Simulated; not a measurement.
## Polymorphs of Te2Pd3

Method: DFT PBE, scalar-relativistic, plane waves, PAW. Settings: cutoff 420 eV, Γ-centred meshes spaced at most about 0.3 Å⁻¹, and about 0.25 Å⁻¹ or finer for metals (2π included), Gaussian smearing. No spin polarisation.

Formation energies are uncorrected and refer to the elements' standard structures at the same level.

All energies are static (0 K, no zero-point motion). The comparison covers the computed candidates alone. These runs have no spin–orbit coupling, which can matter for Te. The reference form of Te is held partly by dispersion forces, which this level lacks.

Invented guesses and database cells were relaxed alike, and ends that match in structure were merged. ΔE counts from the first row. Coordination counts Te atoms around Pd (those within 1.25 times the shortest such distance or 1.15 times the sum of covalent radii; the shortest distance is added where it is long for a bond; a slash parts the counts of unlike sites). The ends were matched against large subsets of the Crystallography Open Database and the Materials Project, so a missing match doesn't prove that a structure is unreported.

| # | reached from | type and space group | atoms | Å³/atom | coordination | ΔE (meV/atom) | gap on mesh (eV) | in databases |
| --- | --- | --- | --- | --- | --- | --- | --- | --- |
| 1 | a Materials Project cell | Cmcm (No. 63) | 10 | 20.2 | Pd 5 | 0 | 0.00 | Materials Project |
| 2 | random cell | I4/mmm (No. 139) | 5 | 23.6 | Pd 2/4 | 341 | 0.00 | no match |
| 3 | random cell | P6/mmm (No. 191) | 5 | 28.8 | Pd 4 | 571 | 0.00 | no match |
| 4 | random cell | P6/mmm (No. 191) | 5 | 23.1 | Pd 2/12 from 3.9 Å | 586 | 0.00 | no match |

The lowest: Space group Cmcm (No. 63), orthorhombic, a = 3.932 Å, b = 12.819 Å, c = 8.010 Å. Te on a site of symmetry 2/m has 8 Pd at 2.84–2.92 Å; Te on a site of symmetry m2m is surrounded by 7 Pd at 2.67–2.74 Å; around Pd on a site of symmetry m2m lie 1 Te at 2.67 Å, 4 Te at 2.84 Å and 4 Pd at 2.92–3.03 Å; Pd on a site of symmetry m has 3 Te at 2.73–2.74 Å, 2 Te at 2.92 Å and 5 Pd at 2.92–3.16 Å. Its energy over the elements is −0.32 eV/atom. A negative formation energy is needed for stability but isn't enough: competing phases decide. Materials Project cells can be hypothetical, and an observed structure of this formula, if there is one, may be missing.

```
Te Pd
1.0
     1.96604   -6.40931    0.00000
     1.96604    6.40931    0.00000
     0.00000    0.00000    8.00951
Te Pd
4 6
Direct
  0.00000 0.00000 0.50000
  0.00000 0.00000 0.00000
  0.74252 0.25748 0.25000
  0.25748 0.74252 0.75000
  0.53395 0.46604 0.25000
  0.46604 0.53395 0.75000
  0.66278 0.33722 0.56671
  0.33722 0.66278 0.43328
  0.33722 0.66278 0.06671
  0.66278 0.33722 0.93329
```

The second: Space group I4/mmm (No. 139), tetragonal, a = 5.283 Å, c = 8.460 Å. Te is surrounded by 5 Pd at 2.61–2.69 Å; Pd on a site of symmetry -4m2 is surrounded by 4 Te at 2.69 Å; around Pd on a site of symmetry 4/mmm lie 2 Te at 2.61 Å. Counting Te atoms around Pd, the first has Pd 5 and the second has Pd 2/4. Cells relaxed within their symmetry can be saddle points.

```cif
data_structure
_symmetry_space_group_name_H-M 'I4/mmm'
_symmetry_Int_Tables_number 139
_cell_length_a 5.2832
_cell_length_b 5.2832
_cell_length_c 8.4596
_cell_angle_alpha 90.000
_cell_angle_beta 90.000
_cell_angle_gamma 90.000
_cell_volume 236.13
loop_
_atom_site_label
_atom_site_type_symbol
_atom_site_symmetry_multiplicity
_atom_site_Wyckoff_symbol
_atom_site_fract_x
_atom_site_fract_y
_atom_site_fract_z
_atom_site_occupancy
Te1 Te 4 e 0.50000 0.50000 0.30806 1
Pd1 Pd 4 d 0.00000 0.50000 0.25000 1
Pd2 Pd 2 b 0.50000 0.50000 0.00000 1
```

Some structure types and database cells were kept out of the candidates from the start, so a known form may be missing.
